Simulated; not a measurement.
MoF6 on a (100) slab of Ta (Fm-3m (No. 225)), 4 planes, outer planes Ta (top) and Ta (bottom), 1 a cell of 35.7 Å², relaxed and still whole (its atoms last):

```xyz
23
Lattice="5.9723 0.0000 0.0000 0.0000 5.9723 0.0000 0.0000 0.0000 28.0145" Properties=species:S:1:pos:R:3 pbc="T T T"
Ta    1.4931    1.4931    8.0000
Ta    1.4931    4.4792    8.0000
Ta    4.4792    1.4931    8.0000
Ta    4.4792    4.4792    8.0000
Ta    2.9861    2.9861   10.1115
Ta    2.9861    0.0000   10.1115
Ta    0.0000    2.9861   10.1115
Ta    0.0000    0.0000   10.1115
Ta    4.5084    4.5028   12.3073
Ta    4.5028    1.4639   12.3073
Ta    1.4694    4.5084   12.3073
Ta    1.4639    1.4694   12.3073
Ta    0.0000    0.0000   14.5836
Ta    0.0000    2.9861   14.2516
Ta    2.9861    0.0000   14.2516
Ta    2.9861    2.9861   14.2630
Mo    0.0000    0.0000   18.6921
F     0.0000    0.0000   20.5265
F     0.0000    0.0000   16.5957
F    -1.6275    0.8868   18.5168
F     1.6275   -0.8868   18.5168
F    -0.8868   -1.6275   18.5168
F     0.8868    1.6275   18.5168
```

All numbers below come from DFT PBE, scalar-relativistic, plane waves, PAW. Settings: cutoff 420 eV, Γ-centred mesh 3×3×1 on the computed 23-atom cell, Gaussian smearing of 0.10 eV; no spin polarisation. The cell repeats along c with a dipole correction in the vacuum.

It binds with 1.23 eV a molecule against the clean slab and the free molecule (no zero-point or thermal terms); its shortest contact is F–Ta 2.01 Å. Take first-order desorption with no barrier to adsorption, no reaction on the face and an assumed prefactor of 10^13 s⁻¹.

(1) How long does a molecule stay at 400 K?

(2) Where does its peak lie in a desorption experiment heated at 1 K/s?

(3) Is this physisorption or chemisorption?

The molecule may also break up before it leaves, which wasn't tried.

This functional has no dispersion correction, so weak binding is underestimated.

Spin polarisation was left out, and a magnetic state may lie lower.

Answers

(1) τ = ν⁻¹·exp(E/k_BT) with k_BT = 0.0345 eV: E/k_BT = 35.7, so τ ≈ 3×10^2 s. It outlasts a purge of seconds.

(2) The peak obeys E/(k_B·T_p²) = (ν/β)·exp(−E/k_BT_p). Solving gives T_p ≈ 439 K (E/k_BT_p = 32.5). An error of 0.1 eV in E moves it by about 36 K, and larger molecules have larger prefactors, which lowers it.

(3) The tightest contact, F–Ta 2.01 Å, is 0.89 times the sum of covalent radii, and deformation and lateral interaction add up to +0.94 eV. This is chemisorption.

The reference crystal is the fcc form of Ta, which isn't its usual structure.

Wall-clock times, where recorded: PBE single point (3 runs, 7 to 23 atoms), 1.8 to 8.6 s each on 4 threads; PBE cell relaxation, 11 s on one thread; PBE relaxation (4 runs, 7 to 23 atoms), 22 s to 2.6 min each on 4 threads. They ran on various AMD EPYC, Arm Neoverse and Intel Xeon processors. Launch command of the longest: `dft run input.yaml --threads 4 --pin off --max-ram 10240MiB --backend cpu --events-out ev --progress --plain --runs-dir out`. This isn't a like-for-like benchmark. The hosts were shared with other jobs. The program was a development build.
